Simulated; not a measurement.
SnIr: a run of the program with trial settings.

```yaml
crystal:
  lattice:
    - [4.1332248072, 0.0, 0.0]
    - [-2.0666124036, 3.5794776826, 0.0]
    - [0.0, 0.0, 5.8467483587]
  atoms:
    - { symbol: Sn, position: [0.3333333333, 0.6666666667, 0.25] }
    - { symbol: Sn, position: [0.6666666667, 0.3333333333, 0.75] }
    - { symbol: Ir, position: [0.0, 0.0, 0.0] }
    - { symbol: Ir, position: [0.0, 0.0, 0.5] }
basis:
  ecutwfc: 420
  precision: f64
kpoints:
  mp_grid: { grid: [3, 3, 1] }
hamiltonian:
  xc: lda
scf:
  occupations: { method: gaussian, width: 0.1 }
output:
  forces: true
  stress: true
  eigenvalues: true
```

Command:

```bash
dft run input.yaml --threads 1 --pin off --max-ram 1331MiB --backend cpu --events-out ev --progress --plain --runs-dir out
```

Output, shortened (HF is the Harris–Foulkes energy, dr2 the density residual in eV):

```text
Pseudopotential: Sn, paw, valence charge 14, recommended cutoff 420 eV (normal)
Pseudopotential: Ir, paw, valence charge 17, recommended cutoff 420 eV (normal)
Crystal: 4 atoms, lattice volume = 86.501 Å³
Basis set: ecut = 420 eV, 1651 PW (Γ)
Bands: 38, of which v1, the nominal top of the filled ones, is band 31 counted from 1 (30 counted from 0)
Symmetry: 24 space group operations
Space group: P63/mmc (ITA 194), of the structure as read, at distance tolerance 4.4e-5 Å
k-points: 3 of 9
PAW frozen core: Sn, regenerated for the run's functional, and the local potential with it (the file was generated under x = pbe(κ = 0.804, μ = 0.2195), c = pbe(β = 0.0667))
PAW frozen core: Ir, regenerated for the run's functional, and the local potential with it (the file was generated under x = pbe(κ = 0.804, μ = 0.2195), c = pbe(β = 0.0667))
Initial density: superposition of atomic densities, corrected by the library's trained network
SCF iter   1: HF=-35084.948483 eV  Δρ=1.97e-2  dr2=1.67e-1
SCF iter   2: HF=-35084.885406 eV  Δρ=4.75e-3  dr2=2.34e-2
SCF iter   3: HF=-35084.877106 eV  Δρ=1.45e-3  dr2=1.13e-3
SCF iter   4: HF=-35084.876875 eV  Δρ=4.39e-4  dr2=1.14e-4
automatic band count: iteration 4 solves 37 bands in place of 38: the levels show a gap, and the empty bands left out lie too high to hold charge; the band table lists the bands solved (type scf.n_extra_bands for more)
SCF iter   5: HF=-35084.876848 eV  Δρ=7.60e-5  dr2=6.65e-6
SCF iter   6: HF=-35084.876847 eV  Δρ=1.71e-5  dr2=2.17e-7
SCF iter   7: F=-35084.876847 eV  HF=-35084.876847 eV  Δρ=3.86e-6  dr2=1.01e-8
SCF 1 converged in 7 iterations: F = -35084.876847 eV  dr2 = 1.01e-8
SCF converged after 7 iterations
Free energy (F): -35084.876847 eV
E sigma→0 (E₀):  -35084.863817 eV
Entropy (-TS):   -0.026059 eV (-6.515 meV/atom)
Fermi energy:    13.479890 eV
--- Forces (eV/Å), atoms counted from 1 ---
  atom   1  Sn    -0.00000000    -0.00000000     0.00000000
  atom   2  Sn    -0.00000000     0.00000000    -0.00000000
  atom   3  Ir     0.00000000     0.00000000    -0.00000000
  atom   4  Ir     0.00000000     0.00000000     0.00000000
--- Stress (GPa, compression-positive) ---
      -17.034080       0.000000       0.000000
       -0.000000     -17.034080       0.000000
        0.000000       0.000000      -8.010568
  P = ⅓ Tr σ = -14.0262 GPa (-140.262 kbar)
```

Settings here are deliberately varied, not converged.

Wall times with 4 atoms in the input: LDA single point, 4.2 s; PBE single point, 10 s. They ran on one thread (processor not recorded). The times give a sense of scale, and aren't a controlled comparison. The program was a development build.
